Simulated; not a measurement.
YMg, DFT, r2SCAN, all-electron PAW with datasets made for the crystal, scalar-relativistic, run on 1 thread of Arm Neoverse V2 on a shared host.

The cell is the one relaxed in the Materials Project (mp-615), not relaxed further here; entries there can be hypothetical. The listed cell was then made from it by scaling, straining or moving an atom.

Command: `dft run input.yaml --threads 1 --pin off --max-ram 2048MiB --backend cpu --events-out ev --progress --plain --runs-dir out`

```yaml
crystal:
  lattice:
    - [3.7571030486, 0.0, 0.0]
    - [0.0, 3.7571030486, 0.0]
    - [0.0, 0.0, 3.7571030486]
  atoms:
    - { symbol: "Y", position: [0.0, 0.0, 0.0] }
    - { symbol: Mg, position: [0.5, 0.5, 0.5] }
kpoints:
  mp_grid: { grid: [9, 9, 9] }
scf:
  occupations: { method: fermi_dirac, width: 0.08 }
hamiltonian:
  xc: r2scan
  pseudopotentials: { kind: all_electron, datasets: crystal }
output:
  forces: true
  stress: true
  eigenvalues: true
  efg: { contact_densities: true }
```

**Question.** How large is the problem that the program sets up?

**Answer.** 35 irreducible k-points, 341 plane waves at Γ, 16 bands.

**Question.** Estimate the wall time.

**Answer.** 8.3 s of wall time for 11 SCF iterations. Times on shared machines scatter by tens of per cent.

**Question.** And the same cell and mesh by all-electron LAPW, asked for forces, stress, eigenvalues, on the same hardware?

**Answer.** 9 s.

**Question.** And the same cell and mesh by PAW with the default files, asked for forces, stress, eigenvalues, efg, on the same hardware?

**Answer.** 5.6 s.
